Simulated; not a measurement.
# Molecular dynamics: CaTl3

Launch command:

```bash
dft run input.yaml --threads 2 --pin off --max-ram 2560MiB --backend cpu --events-out ev --progress --plain --runs-dir out
```

input.yaml:

```yaml
crystal:
  lattice:
    - [4.746356, 0.0, 0.0]
    - [0.0, 4.746356, 0.0]
    - [0.0, 0.0, 4.746356]
  atoms:
    - { symbol: Ca, position: [0.0, 0.0, 0.0] }
    - { symbol: Tl, position: [0.0, 0.5, 0.5] }
    - { symbol: Tl, position: [0.5, 0.0, 0.5] }
    - { symbol: Tl, position: [0.5, 0.5, 0.0] }
kpoints:
  mp_grid: { grid: [3, 3, 3] }
magnetization:
  spin_polarized: false
scf:
  occupations: { method: fermi_dirac, width: 0.05 }
  max_iter: 75
hamiltonian:
  pseudopotentials: { kind: paw }
  xc: pbe
basis:
  ecutwfc: 420
  ecutrho_ratio: 1
md:
  timestep: 3.0
  n_steps: 8
  ensemble: nve
  temperature: 300.0
  initial_velocities: maxwell_boltzmann
  seed: 656261
```

Origin of the cell: a database entry, scaled a little.

Output (shortened):

```
Warning: md: disabling space-group detection — thermal motion breaks the input geometry's symmetry, so no spatial operation reduces the k-mesh or symmetrises the density; time reversal is kep […]
Warning: basis.ecutrho_ratio = 1 (ecutrho = 420 eV) is below the records' recommended 1680 eV
settings of this run that can trade accuracy for cost: basis.ecutrho_ratio < 4. Do not mix this run's numbers with those of runs without the same settings; the input reference describes each key
Pseudopotentials: kind: paw
Pseudopotential: Ca, paw, valence charge 10, recommended cutoff 420 eV (normal), Ca.paw
Pseudopotential: Tl, paw, valence charge 13, recommended cutoff 420 eV (normal), Tl.paw
Functional definition: PBE
  exchange = pbe_x(kappa = kappa, mu = beta*pi^2/3)
  correlation = pbe_c(beta = beta)
Crystal: 4 atoms, lattice volume = 106.925 Å³
Basis set: ecut = 420 eV, 2103 PW (Γ), exchange–correlation on 48×48×48 points (8 copies of the dense FFT grid, shifted against one another)
Bands: 30, of which v1, the nominal top of the filled ones, is band 25 counted from 1 (24 counted from 0)
[… 6 lines left out …]
Initial density: superposition of atomic densities (neutral atoms: chi_scale 0, normalization atom), corrected by the library's trained network
Functional: x = pbe(κ = 0.804, μ = 0.219515), c = pbe(β = 0.066725)
SCF iter   1: F=—  HF=-36150.062328 eV  Δρ=2.59e-3  dr2=1.41e-2
SCF iter   2: F=—  HF=-36150.063810 eV  Δρ=1.62e-3  dr2=3.92e-3
SCF iter   3: F=—  HF=-36150.064959 eV  Δρ=4.08e-4  dr2=3.03e-4
SCF iter   4: F=—  HF=-36150.065056 eV  Δρ=9.88e-5  dr2=1.04e-5
SCF iter   5: F=—  HF=-36150.065077 eV  Δρ=3.99e-5  dr2=1.26e-6
SCF iter   6: F=-36150.065079 eV  HF=-36150.065079 eV  Δρ=7.30e-6  dr2=5.66e-8
md step     0: t =     0.00 fs  T =   300.0 K  F+E_penalty+E_count = -36150.065079 eV  E_kin = 0.116334 eV  conserved = -36149.948745 eV  (6 SCF iters)
md step     1: t =     3.00 fs  T =   299.0 K  F+E_penalty+E_count = -36150.064695 eV  E_kin = 0.115951 eV  conserved = -36149.948744 eV  (5 SCF iters)
md step     2: t =     6.00 fs  T =   296.1 K  F+E_penalty+E_count = -36150.063554 eV  E_kin = 0.114811 eV  conserved = -36149.948743 eV  (5 SCF iters)
md step     3: t =     9.00 fs  T =   291.3 K  F+E_penalty+E_count = -36150.061681 eV  E_kin = 0.112941 eV  conserved = -36149.948740 eV  (5 SCF iters)
md step     4: t =    12.00 fs  T =   284.7 K  F+E_penalty+E_count = -36150.059122 eV  E_kin = 0.110386 eV  conserved = -36149.948736 eV  (5 SCF iters)
md step     5: t =    15.00 fs  T =   276.5 K  F+E_penalty+E_count = -36150.055938 eV  E_kin = 0.107207 eV  conserved = -36149.948731 eV  (5 SCF iters)
md step     6: t =    18.00 fs  T =   266.8 K  F+E_penalty+E_count = -36150.052204 eV  E_kin = 0.103478 eV  conserved = -36149.948725 eV  (5 SCF iters)
md step     7: t =    21.00 fs  T =   256.0 K  F+E_penalty+E_count = -36150.048004 eV  E_kin = 0.099285 eV  conserved = -36149.948719 eV  (4 SCF iters)
md step     8: t =    24.00 fs  T =   244.3 K  F+E_penalty+E_count = -36150.043433 eV  E_kin = 0.094720 eV  conserved = -36149.948713 eV  (4 SCF iters)
SCF 9 converged in 4 iterations: F = -36150.043433 eV  dr2 = 4.30e-8
SCF converged after 4 iterations
Free energy (F): -36150.043433 eV
Harris-Foulkes:  -36150.043433 eV  (|F-HF|=1.82e-8)
[… 18 lines left out …]
  Σ components = -36150.043433   (vs F -36150.043433, Δ=0.00e0)
--- Forces (eV/Å), atoms counted from 1 ---
  atom   1  Ca    -0.066320     0.144339    -0.196977
  atom   2  Tl     0.030231    -0.145275     0.332487
  atom   3  Tl     0.012908     0.166616     0.075785
  atom   4  Tl     0.021963    -0.165160    -0.212205
  max |Σ_I F_I| component: 1.22e-3 eV/Å
--- MD trajectory: 8 steps, t = 0.0 → 24.0 fs ---
  final state: T = 244.3 K   F+E_penalty+E_count = -36150.043433 eV   E_kin = 0.094720 eV
  conserved energy: peak-to-peak 3.201e-5 eV (8.001e-6 eV/atom) over 24.0 fs
settings of this run that can trade accuracy for cost: basis.ecutrho_ratio < 4. Do not mix this run's numbers with those of runs without the same settings; the input reference describes each key
```

Self-consistency was reached.


The run took 12 s of wall time on 2 CPU thread(s) of a shared host, from the program's own first density.
